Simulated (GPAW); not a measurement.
# MnPt2 (P-3m1) in GPAW: single point with PBE

Aim: the single point of MnPt2 with PBE.

Program: GPAW 26.7.0. These are calculated values, not measurements. Logs are shortened: lines on timing, memory, paths and dates and some standing lists are left out, and cuts for length are marked. The log counts tension as positive stress, the text compression.

**1. The undisturbed crystal**

It takes space group P-3m1 (No. 164, trigonal). Conventional cell: a = 2.858 Å, b = 2.858 Å, c = 6.533 Å, α = 90.00°, β = 90.00°, γ = 120.00°. Pt (site symmetry 3m) has 3 Mn at 2.64 Å and 9 Pt at 2.86 to 2.91 Å as nearest neighbours. Mn (site symmetry -3m) is surrounded by 6 Pt at 2.64 Å and 6 Mn at 2.86 Å.

The cell comes from a database or a generator and needn't be the stable form of this composition.

**2. Single point, PBE, collinear spin, ferromagnetic start (atoms moved at random, drawn with an rms of 0.05 Å)**

Contents of run.py:

```python
from ase import Atoms
from ase.dft.bandgap import bandgap
from ase.io import write
from ase.units import GPa
from ase.parallel import parprint
from gpaw import GPAW, PW

atoms = Atoms(['Pt', 'Pt', 'Mn'],
              cell=[[2.8584044518, 0.0, 0.0],
                    [-1.4292022259, 2.4754508696, 0.0],
                    [0.0, 0.0, 6.532504]],
              scaled_positions=[[0.668509, 0.349885, 0.315219],
                                [0.344933, 0.667978, 0.680705],
                                [-0.03084, -0.027615, -0.005846]],
              pbc=True)
atoms.set_initial_magnetic_moments([0.0, 0.0, 4.0])

calc = GPAW(mode=PW(600),
            xc='PBE',
            kpts={'size': (11, 11, 4), 'gamma': True},
            occupations={'name': 'fermi-dirac', 'width': 0.05},
            nbands=41,
            convergence={'density': 1e-05, 'energy': 1e-05},
            maxiter=150,
            txt='gpaw.txt')
atoms.calc = calc
energy = atoms.get_potential_energy()
forces = atoms.get_forces()
stress = atoms.get_stress()
calc.write('gs.gpw')
write('result.traj', atoms)
parprint(f'Energy: {energy:.6f} eV')
parprint('Forces (eV/A):')
parprint(forces.round(4))
parprint('Stress (GPa):', (stress / GPa).round(3))
parprint('Moments:', calc.get_magnetic_moments().round(3))
parprint('Fermi level:', round(calc.get_fermi_level(), 4), 'eV')
parprint(f'Gap: {bandgap(calc)[0]:.4f} eV, direct: {bandgap(calc, direct=True)[0]:.4f} eV')
```

Potentials or basis: GPAW PAW data sets (gpaw-data 1.2.1), pw.

Command:

```
OMP_NUM_THREADS=1 mpirun -n 4 gpaw python run.py
```

gpaw.txt:

```text
__  _  _
 | _ |_)|_||  |
 |__||  | ||/\| - 26.7.0

Input parameters:
  mode=PW(ecut=600.0),
  convergence={'density': 1e-05, 'energy': 1e-05},
  kpts=MonkhorstPack(size=(11, 11, 4), gamma=True),
  maxiter=150,
  nbands=41,
  occupations=Occupations(name='fermi-dirac', width=0.05),
  xc=XC(name='PBE')

Diagonalizing LCAO Hamiltonian
Converting LCAO to pw mode

         Pt

           Pt

       Mn

Atoms  # Å, Bohr magnetons
|   | symbol |         x |         y |         z |    initial magnetic moments |
|---|--------|-----------|-----------|-----------|-----------------------------|
| 0 |     Pt |  1.410813 |  0.866123 |  2.059169 | ( 0.0000,  0.0000,  0.0000) |
| 1 |     Pt |  0.031282 |  1.653547 |  4.446708 | ( 0.0000,  0.0000,  0.0000) |
| 2 |     Mn | -0.048686 | -0.068360 | -0.038189 | ( 0.0000,  0.0000,  4.0000) |

Unit cell  # Å
| periodic |         x |        y |        z |  lengths |     angles |
|----------|-----------|----------|----------|----------|------------|
|      yes |  2.858404 | 0.000000 | 0.000000 | 2.858404 |  90.000000 |
|      yes | -1.429202 | 2.475451 | 0.000000 | 2.858404 |  90.000000 |
|      yes |  0.000000 | 0.000000 | 6.532504 | 6.532504 | 120.000000 |

Number of symmetries: 1
Symmetry operations  # r_c * U_cc + t_c -> r_c
|   | kind |            matrix            |
|---|------|------------------------------|
| 0 |  E   |  1, 0, 0,  0, 1, 0,  0, 0, 1 |

BZ-sampling:
  Number of BZ points: 484
  Number of IBZ points: 243

  Monkhorst-Pack size: [11, 11, 4]
  Monkhorst-Pack shift: [0.0, 0.0, 0.125]

K-points  # in reciprocal-cell coordinates
|     |                                coordinates |     weight |
|-----|--------------------------------------------|------------|
|   0 | (  0.00000000,   0.00000000,   0.00000000) | 0.00206612 |
|   1 | (  0.00000000,   0.00000000,   0.25000000) | 0.00413223 |
|   2 | (  0.00000000,   0.00000000,   0.50000000) | 0.00206612 |
|   3 | (  0.00000000,   0.09090909,  -0.25000000) | 0.00413223 |
|   4 | (  0.00000000,   0.09090909,   0.00000000) | 0.00413223 |
|   5 | (  0.00000000,   0.09090909,   0.25000000) | 0.00413223 |
|   6 | (  0.00000000,   0.09090909,   0.50000000) | 0.00413223 |
|   7 | (  0.00000000,   0.18181818,  -0.25000000) | 0.00413223 |
|   8 | (  0.00000000,   0.18181818,   0.00000000) | 0.00413223 |
|   9 | (  0.00000000,   0.18181818,   0.25000000) | 0.00413223 |
| ... |                                            |            |
| 242 | (  0.45454545,   0.45454545,   0.50000000) | 0.00413223 |

Plane wave coefficients: 1552
Cutoff: 600.0 eV

Spin-components: 2 (collinear spins)
Bands:           41
Projectors:      18
Spin-degeneracy: 1
Datatype:        complex128

Parallelization:
  kpt:    4
  domain: 1
  band:   1

Density:
  Valence electrons: 47.0
  Components: 2
  Grid points: [18 18 40]
  Charge: 0.0  # |e|

Potential:
  Grid points: [18 18 40]

species:
  Pt:
    name:    Platinum
    Z:       78.0
    valence: 16
    core:    62
    charge:  0.0  # [|e|]
    compensation charges:
      type: gauss
      rc: 0.41  # [Å]
      lmax: 2
    cutoffs:
      filter: 2.26  # [Å]
      core: 2.26  # [Å]
    projectors
    | kind |    occ | energy [eV] | rcut [Å] |
    |------|--------|-------------|----------|
    |   6s |  1.000 |      -5.628 |    1.307 |
    |   5p |  6.000 |     -56.051 |    1.371 |
    |   6p |  0.000 |      -0.845 |    1.371 |
    |   5d |  9.000 |      -6.153 |    1.307 |
    |    s |        |      21.583 |    1.307 |
    |    d |        |      21.058 |    1.307 |

    Using partial waves for Pt as LCAO basis

  Mn:
    name:    Manganese
    Z:       25.0
    valence: 15
    core:    10
    charge:  0.0  # [|e|]
    compensation charges:
      type: gauss
      rc: 0.38  # [Å]
      lmax: 2
    cutoffs:
      filter: 2.14  # [Å]
      core: 0.86  # [Å]
    projectors
    | kind |    occ | energy [eV] | rcut [Å] |
    |------|--------|-------------|----------|
    |   3s |  2.000 |     -85.859 |    1.275 |
    |   4s |  2.000 |      -5.106 |    1.275 |
    |   3p |  6.000 |     -54.597 |    1.281 |
    |   4p |  0.000 |      -1.371 |    1.281 |
    |   3d |  5.000 |      -6.771 |    1.138 |
    |    d |        |      20.441 |    1.138 |

    Using partial waves for Mn as LCAO basis

Reference energy: -1032264.813608  # eV

eigensolver:
  PPCG
  Converge bands: occupied
  niter=2

density mixing:
  MSR1-Mixer
  Pratt-step length: 0.05
  Maximum mixing coefficient: 0.75
  Old densities: 10
  SVD Regularization: 0.005
  Good broyden scale: 1.0
  Trust region scale: 1.0
  Backstep threshold: 4.0
  History deletion threshold: 6.0
  Fourier metric: weight=20.0, sigma=0.015

occupation numbers:
  Fermi-Dirac:
    width: 0.0500  # eV

poisson solver:
  ecut: 4800.0  # eV

xc functional:
  name: PBE with 2 nearest neighbor stencil

convergence criteria:
- Maximum integral of absolute [dens]ity change: 1e-05 electrons / valence electron
- Maximum [total energy] change in last 3 cyles: 1e-05 eV / valence electron
- Maximum integral of absolute [eigenst]ate change: 4e-08 eV^2 / valence electron
maximum number of iterations: 150

SCF iterations
|iter     | |      energy | eigst |  dens |  magmom |
|---------|-|-------------|-------|-------|---------|
|iter:   1| |  -26.941964 | +0.41 |       |  +4.0031|
|iter:   2| |  -23.572745 | -1.51 | -0.77 |  +3.9241|
|iter:   3| |  -23.412875 | -3.34 | -1.24 |  +3.9315|
|iter:   4| |  -23.101992 | -2.73 | -1.30 |  +3.9635|
|iter:   5| |  -23.044961 | -2.82 | -1.49 |  +4.0347|
|iter:   6| |  -23.064652 | -3.39 | -1.69 |  +4.1457|
|iter:   7| |  -23.076006 | -3.37 | -1.80 |  +4.2487|
|iter:   8| |  -23.074622 | -3.56 | -1.95 |  +4.3620|
|iter:   9| |  -23.077236 | -4.16 | -2.39 |  +4.4367|
|iter:  10| |  -23.078221 | -4.68 | -2.72 |  +4.4975|
|iter:  11| |  -23.078337 | -5.78 | -3.12 |  +4.5156|
|iter:  12| |  -23.078363c| -5.98 | -3.47 |  +4.5209|
|iter:  13| |  -23.078369c| -7.40 | -3.69 |  +4.5211|
|iter:  14| |  -23.078372c| -7.39 | -4.26 |  +4.5215|
|iter:  15| |  -23.078374c| -7.71c| -4.72 |  +4.5216|
|iter:  16| |  -23.078374c| -8.51c| -5.31c|  +4.5216|

Converged in 16 steps
Energy contributions relative to reference atoms: (reference = -1032264.813608)

Energy contributions:
  Kinetic:          -9.084696
  Coulomb:           6.079053
  Zero:             -0.895993
  External:          0.000000
  Xc:              -19.166725
  Entropy:          -0.020025
  Spinorbit:         0.000000
  ----------------------------
  Free energy:     -23.088387
  Extrapolated:    -23.078374

dipole moment: (2.990793, 5.388493, 14.034663)  # |e|*Ang

Total magnetic moment: (0.000000, 0.000000, 4.521602)

Local magnetic moments
|        x |        y |        z |
|----------|----------|----------|
| 0.000000 | 0.000000 | 0.314507 |  # Pt   0
| 0.000000 | 0.000000 | 0.320814 |  # Pt   1
| 0.000000 | 0.000000 | 3.663307 |  # Mn   2

Fermi level: 10.182
Eigenvalues  # (at kpt = [0.000, 0.000, 0.000])
| band index |      eig [eV] | occ [0-1] |      eig [eV] | occ [0-1] |
|------------|---------------|-----------|---------------|-----------|
|          0 |       -70.789 |     1.000 |       -66.685 |     1.000 |
|        ... |               |           |               |           |
|         18 |         7.183 |     1.000 |         7.773 |     1.000 |
|         19 |         7.194 |     1.000 |         8.265 |     1.000 |
|         20 |         7.585 |     1.000 |         8.367 |     1.000 |
|         21 |         8.011 |     1.000 |         9.192 |     1.000 |
|         22 |         8.540 |     1.000 |         9.314 |     1.000 |
|         23 |         8.593 |     1.000 |        10.917 |     0.000 |
|         24 |         9.078 |     1.000 |        11.526 |     0.000 |
|         25 |         9.160 |     1.000 |        11.535 |     0.000 |
|         26 |         9.334 |     1.000 |        12.417 |     0.000 |
|         27 |         9.454 |     1.000 |        12.424 |     0.000 |
|         28 |        20.375 |     0.000 |        20.756 |     0.000 |
|         29 |        21.318 |     0.000 |        22.366 |     0.000 |
|         30 |        25.439 |     0.000 |        25.619 |     0.000 |
|         31 |        25.581 |     0.000 |        25.662 |     0.000 |
|         32 |        27.238 |     0.000 |        27.441 |     0.000 |
|        ... |               |           |               |           |
|         40 |        32.722 |     0.000 |        33.543 |     0.000 |

No gap
No difference between direct/indirect transitions

Forces  # eV/Ang
|        x |        y |        z |
|----------|----------|----------|
| -0.00573 | -0.16893 | -0.15009 |  # Pt   0
| -0.15858 | -0.08922 | -0.17356 |  # Pt   1
|  0.16430 |  0.25815 |  0.32344 |  # Mn   2

Stress tensor  # eV/Ang^3
|         x |         y |         z |
|-----------|-----------|-----------|
|  0.007103 | -0.001375 | -0.002341 |
| -0.001375 |  0.006950 |  0.000303 |
| -0.002341 |  0.000303 | -0.011797 |

# Writing to gs.gpw (mode='')
```

It took 4.8 min on 4 MPI ranks of Intel Xeon Platinum 8259CL at 2.50GHz (Skylake/Cascade Lake), shared host; peak memory 0.34 GiB.

Results:

* Free energy: -23.0884 eV
* Pressure: -0.1 GPa
* Largest force: 0.445 eV/Å
* Band gap on the k mesh: none (metal or under the smearing width)
* Net moment: 4.52 μB per cell
* Site moments: Pt +0.31, +0.32; Mn +3.66 μB

Forces on the atoms (eV/Å):
```
Pt  -0.006 -0.169 -0.150
Pt  -0.159 -0.089 -0.174
Mn   0.164  0.258  0.323
```

Stress tensor (GPa, compression positive):
```
-1.14  0.22  0.38
 0.22 -1.11 -0.05
 0.38 -0.05  1.89
```
